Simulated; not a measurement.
The system is CrSBr.

```
CELL_PARAMETERS angstrom
3.54046 0.00000 0.00000
0.00000 4.75547 0.00000
0.00000 0.00000 8.39404
ATOMIC_POSITIONS crystal
Br 0.50000 0.50000 0.33404
Br 0.00000 0.00000 0.66596
Cr 0.00000 0.50000 0.12126
Cr 0.50000 0.00000 0.87874
S 0.00000 0.00000 0.07050
S 0.50000 0.50000 0.92950
```

The cell is a database's computed one.

Program: an electronic-structure code. Alike in all runs: task band structure; spin collinear, ferromagnetic start; cell as given; k mesh 8 × 6 × 3; smearing fermi-dirac 0.05 eV.

Q: Order these runs on this cell by their band gap on the k mesh, lowest first.
A. level rPW86-PBE; potentials or basis built-in PAW; cutoff (eV) 420
B. level PBEsol; potentials or basis built-in PAW; cutoff (eV) 420
C. level LDA; potentials or basis JTH PAW LDA; cutoff (eV) 1260

A: C (0.15 eV), B (0.30 eV), A (0.52 eV).

Caveats: only a ferromagnetic start was run, and an antiferromagnetic order may lie lower in energy.

A k mesh can miss the band edges.

Runs at the PBE level aren't shown here.

Wall times with 6 atoms in the input: rPW86-PBE band structure, 56 s; PBEsol band structure, 73 s; LDA band structure, 4.3 min. They ran on 2 threads of Arm Neoverse V1. This isn't a like-for-like benchmark. The hosts were shared with other jobs. The program was a development build.
